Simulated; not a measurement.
## ThCl$_{4}$ in the program, single run

input.yaml:

```yaml
crystal:
  lattice:
    - [-4.19535144, 4.19535144, 3.69730477]
    - [4.19535144, -4.19535144, 3.69730477]
    - [4.19535144, 4.19535144, -3.69730477]
  atoms:
    - { symbol: Th, position: [0.125, 0.875, 0.25] }
    - { symbol: Th, position: [0.875, 0.125, 0.75] }
    - { symbol: Cl, position: [0.356, 0.795, 0.561] }
    - { symbol: Cl, position: [0.795, 0.734, 0.439] }
    - { symbol: Cl, position: [0.734, 0.795, 0.939] }
    - { symbol: Cl, position: [0.795, 0.356, 0.061] }
    - { symbol: Cl, position: [0.644, 0.205, 0.439] }
    - { symbol: Cl, position: [0.205, 0.644, 0.939] }
    - { symbol: Cl, position: [0.266, 0.205, 0.061] }
    - { symbol: Cl, position: [0.205, 0.266, 0.561] }
  symmetry: { tolerance: 0.0003 }
kpoints:
  mp_grid: { grid: [3, 3, 3], shift: [0, 0, 0] }
magnetization:
  spin_polarized: false
scf:
  occupations: { method: fermi_dirac, width: 0.0496 }
  max_iter: 75
hamiltonian:
  pseudopotentials: { kind: paw }
  xc: r2scan
basis:
  ecutwfc: "120 eV"
output:
  forces: true
  stress: true
  eigenvalues: true
```

Run with:

```bash
dft run input.yaml --threads 1 --pin off --max-ram 2560MiB --backend cpu --events-out ev --progress --plain --runs-dir out
```

Origin of the cell: a database entry, scaled a little.

Output (shortened):

```
Warning: basis.ecutwfc = 120 eV is below the records' recommended 500 eV, and the density's cutoff is lower with it unless basis.ecutrho_ratio is high enough to keep the records' density cuto […]
Pseudopotentials: kind: paw
Pseudopotential: Th, paw, valence charge 12, recommended cutoff 500 eV (meta_gga), Th.paw
Pseudopotential: Cl, paw, valence charge 7, recommended cutoff 500 eV (meta_gga), Cl.paw
Functional definition: r2SCAN
  exchange = r2scan_x(k0 = k0, k1 = k1, a1 = a1)
  correlation = r2scan_c
Crystal: 10 atoms, lattice volume = 260.305 Å³
Basis set: ecut = 120 eV, 767 PW (Γ), exchange–correlation on 100×100×100 points (64 copies of the dense FFT grid, shifted against one another)
Bands: 50, of which v1, the nominal top of the filled ones, is band 40 counted from 1 (39 counted from 0)
Symmetry: 16 space group operations
[… 8 lines left out …]
Initial density: superposition of atomic densities (neutral atoms: chi_scale 0, normalization atom), corrected by the library's trained network
Functional: x = r2scan, c = r2scan; τ floored in thin density (d = 2e-4 eV/Å³)
SCF iter   1: F=—  HF=-35130.189029 eV  Δρ=6.35e-2  dr2=6.25e0  dr2_τ=1.88e0  defer=1
SCF iter   2: F=—  HF=-35129.362165 eV  Δρ=3.26e-2  dr2=1.58e0  dr2_τ=7.17e-2  defer=23
SCF iter   3: F=—  HF=-35128.974933 eV  Δρ=3.42e-3  dr2=2.17e-2  dr2_τ=5.15e-3  defer=17
SCF iter   4: F=—  HF=-35128.971854 eV  Δρ=4.80e-4  dr2=4.03e-4  dr2_τ=7.74e-5  defer=17
SCF iter   5: F=—  HF=-35128.972160 eV  Δρ=1.17e-4  dr2=4.45e-5  dr2_τ=1.30e-6  defer=17
SCF iter   6: F=—  HF=-35128.972174 eV  Δρ=2.07e-5  dr2=2.29e-6  dr2_τ=3.13e-8  defer=17
SCF iter   7: F=-35128.972175 eV  HF=-35128.972175 eV  Δρ=3.93e-6  dr2=6.17e-8  dr2_τ=1.50e-9
SCF 1 converged in 7 iterations: F = -35128.972175 eV  dr2 = 6.17e-8
SCF converged after 7 iterations
Free energy (F): -35128.972175 eV
Harris-Foulkes:  -35128.972175 eV  (|F-HF|=1.74e-8)
Internal energy: -35128.972175 eV  (E = F + TS)
E sigma→0 (E₀):  -35128.972175 eV
Fermi energy:    6.984764 eV
[… 23 lines left out …]
  atom   6  Cl     1.204209     0.000000    -0.177148
  atom   7  Cl    -0.000000    -1.204209     0.177148
  atom   8  Cl    -1.204209     0.000000     0.177148
  atom   9  Cl    -0.000000     1.204209     0.177148
  atom  10  Cl     1.204209     0.000000     0.177148
  max |Σ_I F_I| component: 2.23e-16 eV/Å
--- Stress (GPa, compression-positive) ---
       10.823107      -0.000000       0.000000
       -0.000000      10.823107      -0.000000
        0.000000      -0.000000       3.365988
  P = ⅓ Tr σ = 8.3374 GPa (83.374 kbar)
```

Task: What is wrong with this input?

Result: It holds a cutoff far too low: `basis.ecutwfc` typed as "120 eV". The calculation finished and met its thresholds. Its numbers aren't properties of the system.

It ran for 3 s on 1 thread of Intel(R) Xeon(R) Platinum 8488C (Sapphire Rapids) (shared host), peak memory 0.43 GiB, from the program's own first density.
